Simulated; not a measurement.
# Calculated field gradients at the nuclei for Ca2Si

The cell is a computed structure from the Materials Project (it need not be an observed phase).

Space group Pnma (No. 62); a = 7.6055, b = 4.8322, c = 9.0219 Å.

| site | Wyckoff | site symmetry | x | y | z |
| --- | --- | --- | --- | --- | --- |
| Ca1 | 4c | .m. | 0.3457 | 0.7500 | 0.0751 |
| Ca5 | 4c | .m. | 0.0191 | 0.2500 | 0.1786 |
| Si | 4c | .m. | 0.7531 | 0.2500 | 0.6040 |

One atom of each set is listed.

All values are calculated (DFT, PBE, plane waves and PAW (field gradients read without the response of the frozen cores, which leaves them typically 4 to 6 % off), scalar-relativistic, 550 eV cutoff, Γ-centred 4×6×3 k-points, Fermi–Dirac smearing 0.02 eV), not measured.

C_Q = eQV_zz/h, which is 24.18 MHz for Q = 1 b and V_zz = 10²¹ V/m²; η = (V_xx − V_yy)/V_zz.

⁴³Ca: I = 7/2, Q = -40.80 mb. Q values from Pyykkö, Mol. Phys. 116, 1328 (2018).

Problem. Which values are expected at the nuclei?

Solution. 

```
site  atoms                                                    first shell  V_xx, V_yy, V_zz (10²¹ V/m²)     η  C_Q (MHz)
 Ca1      4                       4 Si at 2.99–3.06 Å, 8 Ca at 3.54–3.72 Å            -0.60, -0.62, 1.22  0.01      -1.20
 Ca5      4  3 Si at 3.11–3.25 Å; also 5 Ca at 3.54–3.60 Å, 2 Si at 3.56 Å            -0.21, -0.71, 0.92  0.54     -0.909
  Si      4                                            9 Ca at 2.99–3.56 Å            -0.11, -0.36, 0.47  0.54          –
```

Si has no stable isotope with a ground-state quadrupole moment in the table, so no C_Q is given.

With a gap of 0.3 eV on this mesh, small gradients can still move by 0.1 × 10²¹ V/m² or more as the k-mesh gets denser.

The run behind this (12 atoms in its input) took 58 s of wall time on one thread of Intel Xeon Platinum 8259CL (Skylake/Cascade Lake), with a peak memory of 0.9 GiB. Launch command: `dft run input.yaml --threads 1 --pin off --max-ram 3072MiB --backend cpu --events-out ev --progress --plain --runs-dir out`. The host was shared, and the program was a development build.
